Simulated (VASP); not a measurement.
# RbCl (Fm-3m) in VASP: further runs, part 2 of 2

VASP 6.6.1. Earlier steps stand in the parts before.

## Step 3: Relaxation of cell and atoms, PBE+D3(BJ)

This run uses another cell than the first one, of 35.09 Å³/atom, 0.982 times its volume.

Input file INCAR:

```
ALGO = Normal ; EDIFF = 1E-6
EDIFFG = -0.005 ; ENCUT = 600
GGA = PE ; IBRION = 2
ISIF = 3 ; ISMEAR = 0
IVDW = 12 ; LASPH = True
LCHARG = False ; LREAL = False
LWAVE = False ; NELM = 60
NSW = 100 ; PREC = Accurate
SIGMA = 0.02
```

Input file KPOINTS:

```
k-points
0
Gamma
  6 6 6
```

Input file POSCAR:

```
RbCl
1.0
    0.0000000000      3.2740000000      3.2740000000
    3.2740000000      0.0000000000      3.2740000000
    3.2740000000      3.2740000000      0.0000000000
Rb Cl
1 1
Direct
    0.0000000000      0.0000000000      0.0000000000
    0.5000000000      0.5000000000      0.5000000000
```

Potentials or basis: VASP PAW PBE potentials, release 64 (Rb_sv, Cl).

Command:

```
cat potpaw_PBE.64/Rb_sv/POTCAR potpaw_PBE.64/Cl/POTCAR > POTCAR
mpirun -np 1 vasp_std > vasp.out
```

OUTCAR:

```text
EDIFF = 1E-6
   EDIFFG = -0.005
   ENCUT = 600
   GGA = PE
   IBRION = 2
   ISIF = 3
   ISMEAR = 0
   IVDW = 12
   LASPH = True
   LREAL = False
   NELM = 60
   NSW = 100
   PREC = Accurate
 IVDW          = 12

 ion  position               nearest neighbor table
   1  0.000  0.000  0.000-   2 3.27   2 3.27   2 3.27   2 3.27   2 3.27   2 3.27
   2  0.500  0.500  0.500-   1 3.27   1 3.27   1 3.27   1 3.27   1 3.27   1 3.27

  LATTYP: Found a face centered cubic cell.
 ALAT       =     6.5480000000

  Lattice vectors:

 A1 = (   0.0000000000,   3.2740000000,   3.2740000000)
 A2 = (   3.2740000000,   0.0000000000,   3.2740000000)
 A3 = (   3.2740000000,   3.2740000000,   0.0000000000)

Analysis of symmetry for initial positions (statically):
=====================================================================
 Subroutine PRICEL returns:
 Original cell was already a primitive cell.

 Routine SETGRP: Setting up the symmetry group for a
 face centered cubic supercell.

 Subroutine GETGRP returns: Found 48 space group operations
 (whereof 48 operations were pure point group operations)
 out of a pool of 48 trial point group operations.

The static configuration has the point symmetry O_h .

Analysis of symmetry for dynamics (positions and initial velocities):
=====================================================================
 Subroutine PRICEL returns:
 Original cell was already a primitive cell.

 Routine SETGRP: Setting up the symmetry group for a
 face centered cubic supercell.

 Subroutine GETGRP returns: Found 48 space group operations
 (whereof 48 operations were pure point group operations)
 out of a pool of 48 trial point group operations.

The dynamic configuration has the point symmetry O_h .

 Subroutine INISYM returns: Found 48 space group operations
 (whereof 48 operations are pure point group operations),
 and found     1 'primitive' translations

----------------------------------------------------------------------------------------

                                     Primitive cell

  volume of cell :      70.1885

  direct lattice vectors                    reciprocal lattice vectors
     0.000000000  3.274000000  3.274000000    -0.152718387  0.152718387  0.152718387
     3.274000000  0.000000000  3.274000000     0.152718387 -0.152718387  0.152718387
     3.274000000  3.274000000  0.000000000     0.152718387  0.152718387 -0.152718387

  length of vectors
     4.630135203  4.630135203  4.630135203     0.264516006  0.264516006  0.264516006

  position of ions in fractional coordinates (direct lattice)
     0.000000000  0.000000000  0.000000000
     0.500000000  0.500000000  0.500000000

  ion indices of the primitive-cell ions
   primitive index   ion index
                 1           1
                 2           2

----------------------------------------------------------------------------------------

 KPOINTS: k-points

Automatic generation of k-mesh.
 Grid dimensions read from file:
 generate k-points for:    6    6    6

 Generating k-lattice:

  Cartesian coordinates                     Fractional coordinates (reciprocal lattice)
    -0.025453065  0.025453065  0.025453065     0.166666667  0.000000000  0.000000000
     0.025453065 -0.025453065  0.025453065     0.000000000  0.166666667  0.000000000
     0.025453065  0.025453065 -0.025453065     0.000000000  0.000000000  0.166666667

  Length of vectors
     0.044086001  0.044086001  0.044086001

  Shift w.r.t. Gamma in fractional coordinates (k-lattice)
     0.000000000  0.000000000  0.000000000

 Subroutine IBZKPT returns following result:
 ===========================================

 Found     16 irreducible k-points:

 Following reciprocal coordinates:
            Coordinates               Weight
  0.000000  0.000000  0.000000      1.000000
  0.166667  0.000000  0.000000      8.000000
  0.333333  0.000000  0.000000      8.000000
  0.500000  0.000000  0.000000      4.000000
  0.166667  0.166667  0.000000      6.000000
  0.333333  0.166667  0.000000     24.000000
[... 8 lines left out ...]
 -0.333333  0.333333  0.166667     24.000000
 -0.333333  0.500000  0.166667     12.000000
   k-points           NKPTS =     16   k-points in BZ     NKDIM =     16   number of bands    NBANDS=     12
   number of dos      NEDOS =    301   number of ions     NIONS =      2
   total plane-waves  NPLWV =  64000
   dimension x,y,z NGX =    40 NGY =   40 NGZ =   40
   dimension x,y,z NGXF=    80 NGYF=   80 NGZF=   80
   ions per type =               1   1
   NGX,Y,Z   is equivalent  to a cutoff of  14.36, 14.36, 14.36 a.u.
   NGXF,Y,Z  is equivalent  to a cutoff of  28.72, 28.72, 28.72 a.u.
 SYSTEM =  unknown system
   PREC   = accura    normal or accurate (medium, high low for compatibility)
   ISTART =      0    job   : 0-new  1-cont  2-samecut
   ICHARG =      2    charge: 1-file 2-atom 10-const
   ISPIN  =      1    spin polarized calculation?
   LNONCOLLINEAR =      F non collinear calculations
   LSORBIT =      F    spin-orbit coupling
   LASPH  =      T    aspherical Exc in radial PAW
   ENCUT  =  600.0 eV  44.10 Ry    6.64 a.u.   9.25  9.25  9.25*2*pi/ulx,y,z
   NELM   =     60;   NELMIN=  2; NELMDL= -5     # of ELM steps
   EDIFF  = 0.1E-05   stopping-criterion for ELM
   LREAL  =      F    real-space projection
   EDIFFG = -.5E-02   stopping-criterion for IOM
   NSW    =    100    number of steps for IOM
   IBRION =      2    ionic relax: 0-MD 1-quasi-New 2-CG
   NFREE  =      1    steps in history (QN), initial steepest desc. (CG)
   ISIF   =      3    stress and relaxation
   ISYM   =      2    0-nonsym 1-usesym 2-fastsym
   POTIM  = 0.5000    time-step for ionic-motion
   TEBEG  =    0.0;   TEEND  =   0.0 temperature during run
   PSTRESS=    0.0 pullay stress
   NELECT =      16.0000    total number of electrons
   NUPDOWN=      -1.0000    fix difference up-down
   EMIN   =  10.00;   EMAX   =-10.00  energy-range for DOS
   EFERMI =   0.00;   METHOD = LEGACY
   ISMEAR =     0;   SIGMA  =   0.02  broadening in eV -4-tet -1-fermi 0-gaus
   EFERMI_NEDOS =   21; number of points for ismear=-14 and -15
   IALGO  =     38    algorithm
   IMIX   =      4    mixing-type and parameters
     AMIX     =   0.40;   BMIX     =  1.00
     AMIX_MAG =   1.60;   BMIX_MAG =  1.00
  volume/ion in A,a.u.               =      35.09       236.83
  Fermi-wavevector in a.u.,A,eV,Ry     =   1.000060  1.889840 13.607465  1.000120
  Thomas-Fermi vector in A             =   2.132392
   LORBIT       =      0    0 simple, 1 ext, 2 COOP (PROOUT), +10 PAW based schemes
   GGA     = PE    functional components
   LHFCALC =     F    Hartree Fock is set to
   AEXX    =    0.0000 exact exchange contribution
   IVDW    =    12    specifies the selected vdW correction
   LEPSILON=     F    determine dielectric tensor
   LRPA    =     F    only Hartree local field effects (RPA)
 conjugate gradient relaxation of ions
 non-spin polarized calculation
 Gauss-broadening in eV      SIGMA  =   0.02
  energy-cutoff  :      600.00
  volume of cell :       70.19
 maximum number of plane-waves:      2397
 NGX is ok and might be reduce to    40
   NGX = 19   NGY = 19   NGZ = 19

--------------------------------------- Ionic step        1  -------------------------------------------

 number of electron      16.0000000 magnetization

 Free energy of the ion-electron system (eV)
  ---------------------------------------------------
  ext. energy  EPLUGINS =         0.00000000
  ---------------------------------------------------
  free energy    TOTEN  =        -6.65834751 eV

  energy without entropy =       -6.65834751  energy(sigma->0) =       -6.65834751

------------------------ aborting loop because EDIFF is reached ----------------------------------------

 Edisp (eV)   -0.36908

 E8    (eV) :    -0.1768

  FORCE on cell =-STRESS in cart. coord.  units (eV):
  Direction    XX          YY          ZZ          XY          YZ          ZX
  --------------------------------------------------------------------------------------
  -------------------------------------------------------------------------------------
  Total       0.15178     0.15178     0.15178     0.00000     0.00000    -0.00000
  in kB       3.46475     3.46475     3.46475     0.00000     0.00000    -0.00000
  external pressure =        3.46 kB  Pullay stress =        0.00 kB
[... 101 lines left out ...]
  energy  without entropy=       -7.0289018151  energy(sigma->0) =       -7.02890182

--------------------------------------- Ionic step        4  -------------------------------------------

 number of electron      16.0000001 magnetization

 Free energy of the ion-electron system (eV)
  ---------------------------------------------------
  ext. energy  EPLUGINS =         0.00000000
  ---------------------------------------------------
  free energy    TOTEN  =        -6.66736510 eV

  energy without entropy =       -6.66736510  energy(sigma->0) =       -6.66736510

 E-fermi :  -1.7134     XC(G=0):  -7.3298

 val. band max:       -1.8987275908   @ k =   0.0000   0.0000   0.0000
 cond. band min:       3.0821992500   @ k =   0.0000   0.0000   0.0000
 fundamental gap:      4.9809268408
 Fermi energy:        -1.7133763266

 k-point     1 :       0.0000    0.0000    0.0000
  band No.  band energies     occupation
      1     -25.8335      2.00000
      2     -13.8913      2.00000
      3      -9.8824      2.00000
      4      -9.8824      2.00000
      5      -9.8824      2.00000
      6      -1.8987      2.00000
      7      -1.8987      2.00000
      8      -1.8987      2.00000
      9       3.0822      0.00000
     10       6.0920      0.00000
     11       6.0920      0.00000
     12       6.0920      0.00000
[... 256 lines left out ...]
  FREE ENERGIE OF THE ION-ELECTRON SYSTEM (eV)
  ---------------------------------------------------
  free  energy   TOTEN  =        -7.0289489299 eV

  energy  without entropy=       -7.0289489299  energy(sigma->0) =       -7.02894893

 reached required accuracy - stopping structural energy minimisation
```

OSZICAR:

```text
N       E                     dE             d eps       ncg     rms          rms(c)
DAV:   1     0.102165067851E+03    0.10217E+03   -0.77385E+03   384   0.131E+03
DAV:   2    -0.570348674194E+00   -0.10274E+03   -0.93919E+02   584   0.210E+02
DAV:   3    -0.687481835938E+01   -0.63045E+01   -0.62661E+01   492   0.588E+01
[... 32 lines left out ...]
DAV:   3    -0.666735703767E+01    0.16885E-03   -0.47514E-04   484   0.143E-01    0.308E-02
DAV:   4    -0.666736013382E+01   -0.30962E-05   -0.45917E-05   664   0.396E-02    0.110E-02
DAV:   5    -0.666736372155E+01   -0.35877E-05   -0.27789E-06   436   0.135E-02    0.493E-03
DAV:   6    -0.666736500316E+01   -0.12816E-05   -0.46074E-07   260   0.669E-03    0.157E-03
DAV:   7    -0.666736510398E+01   -0.10081E-06   -0.14320E-07   228   0.261E-03
   4 F= -.70289489E+01 E0= -.70289489E+01  d E =-.151963E-02
```

Run time: 55 s. Hardware: 1 thread of Intel Xeon 6975P-C, shared host; peak memory 0.25 GiB.

Results:

```
Free energy                            : -7.0289 eV
Relaxed volume                         : 35.83 Å³/atom
Relaxed cell                           : a = 4.662 Å, b = 4.662 Å, c = 4.662 Å, α = 60.00°, β = 60.00°, γ = 60.00°
Space group after relaxing (to 0.05 Å) : Fm-3m (No. 225)
Energy gained by relaxing              : 0.8 meV/atom
Ionic steps                            : 4
Pressure after relaxing                : 0.0 GPa
Band gap on the k mesh                 : 4.98 eV, direct
Dispersion energy per atom             : -0.181 eV
```

Step by step:
| step | energy change (eV) | largest force (eV/Å) | pressure (GPa) | volume (Å³) |
| --- | --- | --- | --- | --- |
| 1 | 0.0000 | 0.0000 | 0.35 | 70.19 |
| 2 | -0.0012 | 0.0000 | 0.16 | 70.96 |
| 3 | -0.0015 | 0.0000 | -0.05 | 71.88 |
| 4 | -0.0015 | 0.0000 | -0.01 | 71.65 |

Final structure:
```
CELL_PARAMETERS angstrom
0.00000 3.29661 3.29661
3.29661 0.00000 3.29661
3.29661 3.29661 0.00000
ATOMIC_POSITIONS crystal
Rb 0.00000 0.00000 0.00000
Cl 0.50000 0.50000 0.50000
```

PBE gaps usually lie below the measured ones, often by a third to a half. Zero-point motion and thermal expansion aren't in these numbers.
